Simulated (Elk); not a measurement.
## Compton profiles of LaS (Fm-3m)

```yaml
crystal:
  lattice:
    - [0.00000, 2.92700, 2.92700]
    - [2.92700, 0.00000, 2.92700]
    - [2.92700, 2.92700, 0.00000]
  atoms:
    - { symbol: La, position: [0.00000, 0.00000, 0.00000] }
    - { symbol: S, position: [0.50000, 0.50000, 0.50000] }
```

The conventional cell has a = 5.854 Å, b = 5.854 Å, c = 5.854 Å, α = 90.00°, β = 90.00°, γ = 90.00°. La (atom 1) has 6 S at 2.93 Å as nearest neighbours. Around S (atom 2) lie 6 La at 2.93 Å.

Unless marked otherwise, the numbers come from LDA, all-electron APW+lo in Elk 11.2.3 with local patches, scalar-relativistic. k mesh 8×8×8, Fermi-Dirac smearing of 0.027 eV, RKmax 7.5. Cell and positions are as listed in the database, not relaxed.

The momentum density of the 17 electrons in bands (cores left out) is summed up to 8 bohr⁻¹ and integrated over planes: J(p) = ∬ ρ(p) d²p⊥, in electrons a cell per bohr⁻¹, impulse approximation, no correlation correction.

(1) What are the directional profiles (Cartesian directions)?

(2) How many electrons have |p| along the first direction under 4 bohr⁻¹?

## Answers

(1) 

```csv
p (bohr⁻¹),J[100],J[110],J[111]
0.00,9.005,8.826,9.092
0.25,8.539,8.549,8.506
0.50,7.444,7.575,7.385
0.75,5.140,5.286,5.549
1.00,3.280,2.980,2.816
1.25,1.367,1.419,1.431
1.50,0.660,0.737,0.769
1.75,0.455,0.453,0.441
2.00,0.323,0.318,0.315
2.25,0.292,0.266,0.262
2.50,0.229,0.237,0.235
2.75,0.208,0.211,0.212
3.00,0.179,0.179,0.180
3.25,0.169,0.154,0.151
3.50,0.126,0.127,0.127
3.75,0.092,0.097,0.100
4.00,0.074,0.080,0.079
```

(2) Twice the area under J[100] is 16.52 (the cutoff trims the planes, and the coarse grid in p adds an error of a per cent or so) of 17; the rest lies at higher momentum, in the tails that orthogonality to the cores and any tightly bound shells give, or beyond the cutoff.

Limits of these numbers: this read-out of Elk was held against a second program or published values on a few crystals only; anisotropy of a metal carries mesh noise.

Cost: the Elk run behind this (2 atoms in its input, one SCF iteration) took 73 s (wall time) on one thread of Arm Neoverse V1. The command was `OMP_NUM_THREADS=1 elk`. The host was shared with other jobs, which can slow a run.
